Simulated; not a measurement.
CdAu (Pm-3m), two-dimensional strain map

The calculation used DFT r2SCAN, scalar-relativistic, plane waves, PAW. The runs took a 500 eV cutoff, a Γ-centred 14×14×14 mesh and Gaussian smearing (0.15 eV). Spin–orbit coupling is left out, which can shift energies with elements as heavy as these. No spin polarisation. Energies are free energies at this smearing, counted from the undisturbed cell; pressure is positive in compression.

The starting cell (as given, not relaxed at this level; it stands at 1.2 GPa):

```
Cd Au
1.0
     3.34000    0.00000    0.00000
     0.00000    3.34000    0.00000
     0.00000    0.00000    3.34000
Cd Au
1 1
Cartesian
  1.6700 1.6700 1.6700
  0.0000 0.0000 0.0000
```

The cell is strained by p along both x and y and by q along z, fractional coordinates fixed. Points are written (p, q).

Energy above the undisturbed cell in meV/atom (a dash: not computed):

```
 p \ q  -0.050  -0.025  0.000  0.025  0.050
-0.050   205.4   140.8   89.9   51.7   25.5
-0.025    89.4    51.3   24.4    6.8   -1.7
 0.000    24.8     7.4    0.0    0.2    6.5
 0.025     0.1    -0.3    7.5   22.0   41.0
 0.050     6.0    20.1   40.0   65.3   94.5
```

Pressure in GPa:

```
 p \ q  -0.050  -0.025  0.000  0.025  0.050
-0.050    27.6    21.7   16.5   12.1    8.2
-0.025    16.4    11.7    7.7    4.3    1.4
 0.000     7.8     4.2    1.2   -1.4   -3.6
 0.025     1.5    -1.3   -3.6   -5.5   -7.1
 0.050    -3.3    -5.4   -7.1   -8.4   -9.5
```

Time and hardware: 25 of the runs behind this (r2SCAN single point; inputs of 2 atoms) needed 5.6 to 28 s of wall time each (median 20 s), on one thread of Arm Neoverse V1 or virtual AMD Turin (Zen 5). Launch command: `dft run input.yaml --threads 1 --pin off --max-ram 2560MiB --backend cpu --events-out ev --progress --plain --runs-dir out`. The hosts were shared, and the program was a development build.
